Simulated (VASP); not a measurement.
Runs of VASP 6.6.1 on SiC (Moissanite 3C). Symmetry: F-43m, No. 216, cubic system. The conventional cell has a = 4.358 Å, b = 4.358 Å, c = 4.358 Å, α = 90.00°, β = 90.00°, γ = 90.00°. Si (site symmetry -43m) is surrounded by 4 C at 1.89 Å. C (site symmetry -43m) has 4 Si at 1.89 Å as nearest neighbours. 

```tsv
task	level	cell	k mesh	cutoff (eV)	smearing	grid for exact exchange (PRECFOCK)	exchange at q = 0	share of exact exchange	mesh quality	gap on the mesh (eV)	pressure (GPa)
relaxation of cell and atoms	PBE-EpsX	relaxed	5 × 5 × 5	600	fermi-dirac 0.05 eV	Normal	default	0.1429	coarse	(a)	0.1
single point	r2SCAN	as given	10 × 10 × 10	520	fermi-dirac 0.05 eV	-	-	-	not flagged	1.72	-0.4
single point	PBE	as given	10 × 10 × 10	520	gaussian 0.014 eV	-	-	-	not flagged	1.36	3.2
relaxation of cell and atoms	r2SCAN	relaxed	10 × 10 × 10	600	gaussian 0.05 eV	-	-	-	not flagged	1.72	0.0
single point	PBE	as given	10 × 10 × 10	520	gaussian 0.024 eV	-	-	-	not flagged	1.36	3.2
single point	PBE	as given	10 × 10 × 10	520	gaussian 0.017 eV	-	-	-	not flagged	1.36	3.2
```

Alike in all rows: potentials or basis VASP PAW PBE potentials, release 64 (Si, C); no spin polarisation.

**Question.** Estimate the missing entries.

**Answer.** (a) 2.77.

Caveats: some runs use coarse meshes; the PAW data sets were made with another functional, which shifts forces and pressure a little (some runs); the relaxation stopped at its first step, so nothing moved (some runs); an odd mesh through Γ misses points on the zone boundary, where band edges often lie (some runs).

Wall-clock times with 2 atoms in the input: PBE single point (3 runs), 5.1 to 14 s each; r2SCAN single point, 29 s; r2SCAN cell relaxation, 82 s; PBE-EpsX cell relaxation, 3 min. They ran on one MPI rank of various AMD EPYC and Intel Xeon processors. Launch command: `mpirun -np 1 vasp_std > vasp.out`. The times give a sense of scale, and aren't a controlled comparison. The hosts were shared with other jobs, which can slow a run.
